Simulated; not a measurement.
NbRu:

```
Ru Nb
1.0
     2.32893   -1.63712    0.00000
     2.32893    1.63712    0.00000
    -0.01449    0.00000    4.23709
Ru Nb
1 1
Direct
  0.50000 0.50000 0.50000
  0.00000 0.00000 0.00000
```

The cell comes from a database or a generator and needn't be the stable form of this composition.

- Program: an electronic-structure code
- Task: relaxation of cell and atoms
- Functional: PBEsol
- Potentials or basis: all-electron LAPW, scalar-relativistic
- Basis error allowed: 0.001 eV/atom
- k mesh: 10 × 10 × 6
- Occupations: fermi-dirac, width 0.05 eV
- Spin: no spin polarisation

At the start: volume 16.15 Å³/atom.

Task: How do energy, volume and symmetry change on relaxing?

Result: Over 6 steps the energy falls by 24.4 meV/atom and the volume is 15.42 Å³/atom (-4.5 %); space group Cmmm (No. 65, to 0.05 Å).

The path:
| step | energy change (eV) | largest force (eV/Å) | volume (Å³) |
| --- | --- | --- | --- |
| 1 | 0.0000 | 0.0000 | 32.31 |
| 2 | -0.0482 | 0.0000 | 31.00 |
| 3 | -0.0488 | 0.0000 | 30.84 |
| 4 | -0.0488 | 0.0000 | 30.85 |
| 5 | -0.0488 | 0.0000 | 30.85 |
| 6 | -0.0488 | 0.0000 | 30.85 |

Final structure:
```
CELL_PARAMETERS angstrom
2.28005 -1.61373 0.00387
2.28005 1.61373 0.00387
-0.00714 0.00000 4.19204
ATOMIC_POSITIONS crystal
Ru 0.50000 0.50000 0.50000
Nb 0.00000 0.00000 0.00000
```

The PBEsol cell relaxation behind this (2 atoms in its input) needed 9 min (wall time) on one thread of Intel Xeon at 2.5 GHz (Skylake/Cascade Lake), with a peak memory of 0.72 GiB. Launch command: `dft run input.yaml --threads 1 --pin off --max-ram 3072MiB --backend cpu --events-out ev --progress --plain --runs-dir out`. The host was shared, and the program was a development build.
